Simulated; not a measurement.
Runs of the program on CaNi2. The structure is cubic, space group Fd-3m (No. 227). The conventional cell has a = 7.125 Å, b = 7.125 Å, c = 7.125 Å, α = 90.00°, β = 90.00°, γ = 90.00°. Ni (site symmetry -3m) has 6 Ni at 2.52 Å as nearest neighbours. Around Ca (site symmetry -43m) lie 12 Ni at 2.95 Å and 4 Ca at 3.09 Å. The cell is a database's computed one.

| spin | fixed moment (μB) | k mesh | gap on the mesh (eV) | pressure (GPa) | moment (μB) |
| --- | --- | --- | --- | --- | --- |
| collinear, ferromagnetic start | - | 7 × 7 × 7 | none | 3.0 | 0.00 |
| collinear, ferromagnetic start | 4.0 | 6 × 6 × 6 | - | (a) | 4.00 |
| collinear, ferromagnetic start | 1.0 | 6 × 6 × 6 | - | 3.2 | 1.00 |
| collinear, antiferromagnetic start | - | 7 × 7 × 7 | none | 3.0 | 0.00 |
| collinear, ferromagnetic start | 6.0 | 6 × 6 × 6 | - | 10.6 | 6.00 |

Alike in all rows: task single point; level PBE; potentials or basis built-in PAW; cell as given; cutoff (eV) 420; smearing fermi-dirac 0.05 eV.

**Question.** Fill in the values left out.

**Answer.** (a) 6.7.

Caveats: the total moment is fixed, so each spin has its own Fermi level (some runs); the thresholds are loose for stress (some runs); the starting moments weren't kept (some runs).

A gap of «none» marks a metal or a gap under the smearing width.

Time and hardware: 5 timed runs behind this (PBE single point; inputs of 6 atoms) took 6.3 to 99 s of wall time each (median 7.5 s), on 2 threads of Arm Neoverse V2. Launch command: `dft run input.yaml --threads 2 --pin off --max-ram 5632MiB --backend cpu --events-out ev --progress --plain --runs-dir out`. The hosts were shared, and the program was a development build.
